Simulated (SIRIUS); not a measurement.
AlP under changes of volume

One of the cells (20.494 Å³/atom); the others are scaled copies at fixed shape and fractional positions:

```
P Al
1.0
     3.86348    0.00000    0.00000
    -1.93174    3.34587    0.00000
     0.00000    0.00000    6.34144
P Al
2 2
Direct
  0.66667 0.33333 0.87493
  0.33333 0.66667 0.37493
  0.66667 0.33333 0.50007
  0.33333 0.66667 0.00007
```

Measurements of this composition are mostly on another form, of space group No. 216.

* Program: SIRIUS 7.12.0
* Functional: LDA
* Potentials or basis: all-electron FP-LAPW
* Cutoff: 179 eV
* Basis: apw+lo standard
* k mesh: 8 × 8 × 4
* Occupations: fermi-dirac, width 0.05 eV
* Spin: no spin polarisation

```tsv
volume (Å³/atom)	energy over the lowest point (meV/atom)	gap on the mesh (eV)
19.264	?	?
19.674	2.00	1.76
20.084	0.00	1.79
20.494	2.68	1.80
20.903	9.55	1.82
21.313	20.18	1.83
21.723	34.19	1.85
```

**Question.** What does the run at 19.264 Å³/atom give?

**Answer.** Energy over the lowest point 9.13 meV/atom; gap on the mesh 1.74 eV.

Worked out: A Birch-Murnaghan fit of order 3 (a polynomial in V^(-2/3)) to the other rows has its minimum at 20.05 Å³/atom with B0 = V·E''(V) = 90 GPa and B' = 4.4 at fixed shape and positions, which overstates the stiffness. It gives 9.24 meV/atom at 19.264 Å³/atom, against the run's 9.13. A straight line through the other rows of the gap, of slope 0.852 eV per unit of ln V, extrapolates to 1.75 eV, against the run's 1.74.

Energies are extrapolated to zero smearing.

A mesh can miss the band edges.

Timing: 7 timed runs behind this (LDA equation of state; inputs of 4 atoms) took 2.1 to 2.5 min of wall time each (median 2.3 min), on one thread of Arm Neoverse V1. The hosts were shared, so the times are rough.
